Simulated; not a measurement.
## Telling polymorphs of MgIn₂O₄ apart by O-17

Computed with an electronic-structure code: DFT, PBE, plane waves and PAW, scalar-relativistic, 420 eV cutoff. Q(O-17) = -25.58 mb, I = 5/2. The cells come from the Materials Project (computed, not necessarily observed phases), with the atoms as given or relaxed (PBE, cell held). Spin–orbit coupling is left out.

Problem. Rank the structures by their largest O-17 |C_Q|, smallest first.
A.
MgIn2O4
Space group Imma (No. 74); a = 6.3281, b = 6.4376, c = 8.9641 Å.

```csv
site,Wyckoff,site symmetry,x,y,z
Mg,4c,.2/m.,0.2500,0.2500,0.2500
In3,4e,mm2,0.0000,0.7500,0.1307
In5,4b,2/m..,0.5000,0.0000,0.0000
O7,8h,m..,0.5000,0.0243,0.2429
O9,8i,.m.,0.2638,0.2500,0.0127
```
B.
MgIn2O4
Space group Fd-3m:1 (No. 227); a = 9.0597 Å.

| site | Wyckoff | site symmetry | x | y | z |
| --- | --- | --- | --- | --- | --- |
| Mg | 8b | -43m | 0.2500 | 0.2500 | 0.7500 |
| In | 16c | .-3m | 0.6250 | 0.3750 | 0.8750 |
| O | 32e | .3m | 0.8691 | 0.8691 | 0.3691 |

Solution. B (0.431 MHz), A (4.31 MHz).

Time and hardware: of two timed runs behind this (inputs of 14 atoms), the shorter took 24 s of wall time and the longer 26 s, on one thread of Arm Neoverse N1 or Intel Xeon 6975P-C (Granite Rapids). The hosts were shared with other jobs. The program was a development build.
